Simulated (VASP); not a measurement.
# Relaxation with set parts of the cell free: cutoff ENCUT (eV) in 9 materials

VASP 6.6.1, relaxation with set parts of the cell free with PBE. Wanted: in-plane lengths a, b within 0.2 %.

How a row was found: one setting at a time is tightened, the rest of the input stays as it is, and the loosest value from which all tighter runs agree with the tightest within half of the tolerance is taken.

| Material | Cutoff ENCUT (eV) |
|---|---|
| MgI₂ (sheet) | 250 |
| SnS₂ (sheet) | 350 |
| InSe (sheet) | 400 |
| Bi₂Se₃ (sheet) | 400 |
| BN (sheet) | 450 |
| C (sheet) | 450 |
| TiO₂ (sheet) | 500 |
| CaO (sheet) | 500 |

Which value would you start from for WS₂ (sheet)?

Its own series gives Cutoff ENCUT (eV): 350. That lies within the range of the other materials without C, N, O and F in the table (250 to 400 eV).

Timing: 9 timed runs behind this (PBE relaxation; inputs of 2 to 5 atoms) needed 21 min to 2.2 h of wall time each (median 38 min), on 4 to 8 MPI ranks of various AMD EPYC and Intel Xeon processors. The hosts were shared, so the times are rough.
